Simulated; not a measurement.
Starting structure, CO put at a bridge W-W site (WC, P-6m2 (No. 187), (0 0 1) face):

```yaml
crystal:
  lattice:
    - [2.89841, 0.00000, 0.00000]
    - [-1.44921, 2.51010, 0.00000]
    - [0.00000, 0.00000, 27.21903]
  atoms:
    - { symbol: C, position: [0.66667, 0.33333, 0.31228] }
    - { symbol: W, position: [0.00000, 0.00000, 0.36422] }
    - { symbol: C, position: [0.66667, 0.33333, 0.41617] }
    - { symbol: W, position: [0.00000, 0.00000, 0.46789] }
    - { symbol: C, position: [0.66667, 0.33333, 0.52092] }
    - { symbol: W, position: [0.00000, 0.00000, 0.57056] }
    - { symbol: C, position: [0.50000, 0.00000, 0.64257] }
    - { symbol: O, position: [0.50000, 0.00000, 0.68482] }
```

The calculation used DFT PBEsol, scalar-relativistic, plane waves, PAW. Plane waves to 420 eV, a k mesh through Γ of 12×12×1 on the computed 8-atom cell and Gaussian smearing (0.10 eV); no spin polarisation. The cell repeats along c with a dipole correction in the vacuum.

Atoms 1, 2, 3 (counted from 1) are held. The cell is fixed. Force threshold 0.03 eV/Å.

(1) Where does it end?

The end is the local minimum or symmetric point that this start leads to. The slab is only 7.1 Å thick, so the energy isn't converged with thickness.

Spin–orbit coupling is left out, which can shift energies with elements as heavy as these.

Answers

(1) The energy falls by 0.325 eV in 10 steps, to:

```xyz
8
Lattice="2.8984 0.0000 0.0000 -1.4492 2.5101 0.0000 0.0000 0.0000 27.2190" Properties=species:S:1:pos:R:3 pbc="T T T"
C     1.4492    0.8367    8.5000
W     0.0000    0.0000    9.9138
C     1.4492    0.8367   11.3276
W     0.0000    0.0022   12.7302
C     1.4492    0.8297   14.1821
W     0.0000   -0.0267   15.5443
C     0.0000    2.0572   17.2047
O     0.0000    1.9796   18.3745
```

Cost: 1 run of about 5.7 core-minutes, on Intel Xeon Processor @ 2.70GHz (shared hosts).